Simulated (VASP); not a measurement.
Here is a VASP 6.6.1 calculation.

The input INCAR:

```
  ALGO = Fast
  EDIFF = 1E-7
  ENCUT = 520
  GGA = PE
  ISIF = 2
  ISMEAR = 0
  LASPH = True
  LCHARG = True
  LELF = True
  LREAL = False
  LWAVE = False
  NELM = 80
  PREC = Accurate
  SIGMA = 0.02
```

The input KPOINTS:

```
k-points
0
Gamma
  8 8 5
```

The input POSCAR:

```
HfS2
1.0
    3.6396641800      0.0000000000      0.0000000000
   -1.8198320900      3.1520416411      0.0000000000
    0.0000000000      0.0000000000      6.0555624700
Hf S
1 2
Direct
    0.0000000000      0.0000000000      0.0000000000
    0.3333333333      0.6666666667      0.2360479500
    0.6666666667      0.3333333333      0.7639520500
```

Potentials or basis: VASP PAW PBE potentials, release 64 (Hf_pv, S).

Command:

```sh
$ cat potpaw_PBE.64/Hf_pv/POTCAR potpaw_PBE.64/S/POTCAR > POTCAR
$ mpirun -np 1 vasp_std > vasp.out
```

**Question.** Estimate the band gap on the k mesh.

**Answer.** 1.22 eV, indirect (least direct gap 1.93 eV).

**Question.** Predict the largest force.

**Answer.** 0.149 eV/Å.

Stress tensor (GPa, compression positive):
```
0.98 0.00 0.00
0.00 0.98 0.00
0.00 0.00 1.95
```

Caveat: spin-orbit coupling is left out, which moves the levels of the heavy elements; an odd mesh through Γ misses points on the zone boundary, where band edges often lie; this functional lacks dispersion, which binds the layers, so the pressure and a relaxed spacing across them are unreliable.

The gap isn't set beside the measured one, since this odd mesh misses points on the zone boundary.

The VASP run behind this (3 atoms in its input) needed 24 s of wall time on one MPI rank of Intel Xeon 6975P-C (Granite Rapids). The host was shared with other jobs, which can slow a run.
